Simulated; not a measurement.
A (100) slab of TiSi (Cmmm (No. 65)), 8 planes, outer planes TiSi (top) and TiSi (bottom), with 32 atoms (Ti16Si16) in a surface cell of A = 32.217 Å², as cut from the bulk:

```yaml
crystal:
  lattice:
    - [4.22372, 0.00000, 0.00000]
    - [0.00000, 7.62773, 0.00000]
    - [0.00000, 0.00000, 27.70384]
  atoms:
    - { symbol: Ti, position: [0.44925, 0.50000, 0.27072] }
    - { symbol: Ti, position: [0.44925, 0.00000, 0.27072] }
    - { symbol: Si, position: [0.94925, 0.25000, 0.27072] }
    - { symbol: Si, position: [0.94925, 0.75000, 0.27072] }
    - { symbol: Ti, position: [0.94925, 0.50000, 0.33623] }
    - { symbol: Ti, position: [0.94925, 0.00000, 0.33623] }
    - { symbol: Si, position: [0.44925, 0.75000, 0.33623] }
    - { symbol: Si, position: [0.44925, 0.25000, 0.33623] }
    - { symbol: Ti, position: [0.44925, 0.50000, 0.40174] }
    - { symbol: Ti, position: [0.44925, 0.00000, 0.40174] }
    - { symbol: Si, position: [0.94925, 0.25000, 0.40174] }
    - { symbol: Si, position: [0.94925, 0.75000, 0.40174] }
    - { symbol: Ti, position: [0.94925, 0.50000, 0.46725] }
    - { symbol: Ti, position: [0.94925, 0.00000, 0.46725] }
    - { symbol: Si, position: [0.44925, 0.75000, 0.46725] }
    - { symbol: Si, position: [0.44925, 0.25000, 0.46725] }
    - { symbol: Ti, position: [0.44925, 0.50000, 0.53275] }
    - { symbol: Ti, position: [0.44925, 0.00000, 0.53275] }
    - { symbol: Si, position: [0.94925, 0.25000, 0.53275] }
    - { symbol: Si, position: [0.94925, 0.75000, 0.53275] }
    - { symbol: Ti, position: [0.94925, 0.50000, 0.59826] }
    - { symbol: Ti, position: [0.94925, 0.00000, 0.59826] }
    - { symbol: Si, position: [0.44925, 0.75000, 0.59826] }
    - { symbol: Si, position: [0.44925, 0.25000, 0.59826] }
    - { symbol: Ti, position: [0.44925, 0.50000, 0.66377] }
    - { symbol: Ti, position: [0.44925, 0.00000, 0.66377] }
    - { symbol: Si, position: [0.94925, 0.25000, 0.66377] }
    - { symbol: Si, position: [0.94925, 0.75000, 0.66377] }
    - { symbol: Ti, position: [0.94925, 0.50000, 0.72928] }
    - { symbol: Ti, position: [0.94925, 0.00000, 0.72928] }
    - { symbol: Si, position: [0.44925, 0.75000, 0.72928] }
    - { symbol: Si, position: [0.44925, 0.25000, 0.72928] }
```

Level of theory: DFT PBE, scalar-relativistic, plane waves, PAW. Cutoff 420 eV; k points 8×5×1 on the computed 32-atom cell (Γ-centred); Gaussian smearing, width 0.10 eV; no spin polarisation.

Against the same 32 atoms in the bulk, the slab as cut lies 6.567 eV higher and the relaxed slab 6.443 eV higher.

(1) Work out the surface energy before and after relaxation.

(2) What is the ideal work of this cut, per area?

Results:

(1) The slab has two faces, so γ = (E_slab − N·E_bulk)/(2A), the mean of both. As cut: 6.567/(2 × 32.217) = 0.1019 eV/Å², and 1 eV/Å² = 16.02 J/m², so γ = 1.63 J/m². Relaxed: 6.443/(2 × 32.217) = 0.1000 eV/Å² = 1.60 J/m². Relaxation recovers 1.9 % of the cost of cutting.

(2) Griffith's ideal work is 2γ: 3.27 J/m² if the new faces stay rigid, 3.20 J/m² if they relax. One thickness was run, 8 planes, so γ can still shift with it.

Wall times, where recorded: PBE single point (2 runs, 8 to 32 atoms), 6.1 to 30 s each on 4 threads; PBE relaxation (32 atoms), 1.8 min on 4 threads; PBE cell relaxation (8 atoms), 8.4 min on one thread. They ran on various AMD EPYC, Arm Neoverse and Intel Xeon processors. Launch command of the longest: `dft run input.yaml --threads 1 --pin off --max-ram 2560MiB --backend cpu --events-out ev --progress --plain --runs-dir out`. Each time covers all that its run computed. The hosts were shared, and the program was a development build.
